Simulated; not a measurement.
## ScAl₂: a faulty run and its cure

The input below was meant for crystalline ScAl₂, with r2SCAN, plane waves and PAW.

```yaml
crystal:
  lattice:
    - [0.0, 7.1387318136, 7.1387318136]
    - [7.1387318136, 0.0, 7.1387318136]
    - [7.1387318136, 7.1387318136, 0.0]
  atoms:
    - { symbol: Sc, position: [0.5, 0.5, 0.5] }
    - { symbol: Sc, position: [0.75, 0.75, 0.75] }
    - { symbol: Al, position: [0.125, 0.125, 0.125] }
    - { symbol: Al, position: [0.625, 0.125, 0.125] }
    - { symbol: Al, position: [0.125, 0.625, 0.125] }
    - { symbol: Al, position: [0.125, 0.125, 0.625] }
basis:
  ecutwfc: 500
kpoints:
  mp_grid: { grid: [4, 4, 4] }
hamiltonian:
  xc: r2scan
scf:
  occupations: { method: gaussian, width: 0.1 }
  max_iter: 90
output:
  forces: true
  stress: true
  eigenvalues: true
```

Command:

```bash
dft run input.yaml --threads 1 --pin off --max-ram 2560MiB --backend cpu --events-out ev --progress --plain --runs-dir out
```

Output, shortened (HF is the Harris–Foulkes energy, dr2 the density residual in eV):

```text
band count auto-derived: 27, from the close of a first SCF at 23 (N_el = 34.0; filled up to band 17; 23 by the electrons, moments and atoms)
Pseudopotential: Sc, paw, valence charge 11, recommended cutoff 500 eV (meta_gga)
Pseudopotential: Al, paw, valence charge 3, recommended cutoff 500 eV (meta_gga)
Crystal: 6 atoms, lattice volume = 727.601 Å³
Basis set: ecut = 500 eV, 18499 PW (Γ), exchange–correlation on 300×300×300 points (64 copies of the dense FFT grid, shifted against one another)
Bands: 23, of which v1, the nominal top of the filled ones, is band 17 counted from 1 (16 counted from 0)
Symmetry: 48 space group operations
Space group: Fd-3m (ITA 227), of the structure as read, at distance tolerance 9.0e-5 Å
k-points: 8 of 64
PAW frozen core: Sc, regenerated for the run's functional (the file was generated under x = pbe(κ = 0.804, μ = 0.2195), c = pbe(β = 0.0667))
PAW frozen core: Al, regenerated for the run's functional (the file was generated under x = pbe(κ = 0.804, μ = 0.2195), c = pbe(β = 0.0667))
Initial density: superposition of atomic densities, corrected by the library's trained network
SCF iter   1: HF=-6421.387614 eV  Δρ=1.67e-2  dr2=7.33e0  dr2_τ=9.02e-2
SCF iter   2: HF=-6424.757587 eV  Δρ=5.23e-2  dr2=6.07e1  dr2_τ=1.26e0  recentre
SCF iter   3: HF=-6421.055366 eV  Δρ=3.67e-3  dr2=3.16e-1  dr2_τ=1.13e-3
SCF iter   4: HF=-6421.084537 eV  Δρ=6.11e-3  dr2=5.30e-1  dr2_τ=1.01e-2
   ...
SCF iter  17: HF=-6421.165872 eV  Δρ=6.99e-6  dr2=1.08e-6  dr2_τ=1.73e-8  recentre
SCF iter  18: HF=-6421.165872 eV  Δρ=3.63e-6  dr2=1.49e-7  dr2_τ=2.23e-9
SCF iter  19: F=-6421.165872 eV  HF=-6421.165872 eV  Δρ=4.54e-7  dr2=6.73e-9  dr2_τ=1.82e-10
SCF 1, on 23 bands, converged in 19 iterations: F = -6421.165872 eV; the run's SCF on all bands comes behind
The result of the SCF on 23 bands, without a stress, told ahead of the SCF on all bands, whose result is the run's:
SCF converged after 19 iterations
Free energy (F): -6421.165872 eV
E sigma→0 (E₀):  -6421.068195 eV
Entropy (-TS):   -0.195354 eV (-32.559 meV/atom)
Fermi energy:    -1.019018 eV
--- Forces (eV/Å), atoms counted from 1 ---
  atom   1  Sc     0.00000000    -0.00000000    -0.00000000
  atom   2  Sc     0.00000000    -0.00000000     0.00000000
  atom   3  Al     0.00000000     0.00000000    -0.00000000
  atom   4  Al     0.00000000    -0.00000000     0.00000000
  atom   5  Al     0.00000000    -0.00000000     0.00000000
  atom   6  Al     0.00000000    -0.00000000     0.00000000
```

Task: The run converged, but its numbers aren't those of the intended crystal and state. Why?

Result: The fault is lattice vectors in bohr read as angstrom. Every length is 1.89 times too long, so the atoms are nearly free. The cure is the vectors in angstrom.

Mended input, as a difference (which also takes the mesh and iteration limit of the reference run):

```diff
 crystal:
   lattice:
-    - [0.0, 7.1387318136, 7.1387318136]
-    - [7.1387318136, 0.0, 7.1387318136]
-    - [7.1387318136, 7.1387318136, 0.0]
+    - [0.0, 3.7776526849, 3.7776526849]
+    - [3.7776526849, 0.0, 3.7776526849]
+    - [3.7776526849, 3.7776526849, 0.0]
 kpoints:
-  mp_grid: { grid: [4, 4, 4] }
+  mp_grid: { grid: [8, 8, 8] }
 scf:
-  max_iter: 90
```

Result of the mended run: no gap, a pressure of 0.03 GPa. The faulty run's energy lay 4.16 eV per atom higher.

Time of the mended run: 22 s on 1 thread of Intel(R) Xeon(R) Processor @ 2.50GHz (Skylake/Cascade Lake) (shared host), peak memory 0.68 GiB.